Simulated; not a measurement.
Crystal: SrTl.

```
Tl Sr
1.0
     4.03200    0.00000    0.00000
     0.00000    4.03200    0.00000
     0.00000    0.00000    4.03200
Tl Sr
1 1
Direct
  0.50000 0.50000 0.50000
  0.00000 0.00000 0.00000
```

Base run:

| Item | Value |
| --- | --- |
| Program | unnamed code |
| Functional | LDA |
| Potentials or basis | built-in PAW |
| Cutoff | 420 eV (not typed: the program's choice for these potentials) |
| k mesh | 7 × 7 × 7 |
| Occupations | fermi-dirac, width 0.05 eV |
| Spin | no spin polarisation |

Its results: band gap on the k mesh none (metal or under the smearing width); pressure -2.1 GPa.

Problem. After a change of settings the same cell gave: band gap on the k mesh none (metal or under the smearing width); pressure 3.1 GPa. Which change was it?
A. functional from LDA to BLYP
B. functional from LDA to PBEsol
C. functional from LDA to r2SCAN; cutoff from 420 eV (not typed: the program's choice for these potentials) to 500 eV (not typed: the program's choice for these potentials)

Solution. A.

BLYP binds less tightly than LDA, so the same cell stands under more pressure.

Caveats: spin-orbit coupling is left out, which moves the levels of the heavy elements; the PAW data sets come from PBE, with cores solved anew for the run's functional, which leaves a small shift of forces and pressure.

Runs at the PBE level aren't shown here.

Cost: 6 timed runs behind this (inputs of 2 atoms) took 2.9 to 5.9 s of wall time each (median 4.1 s), on 2 threads of Intel Xeon at 2.7 GHz. Among them: BLYP band structure, 2.9 s; PBEsol band structure, 3.2 s; LDA band structure, 3.5 s; r2SCAN band structure, 5.9 s. Each time covers all that its run computed. The hosts were shared with other jobs. The program was a development build.
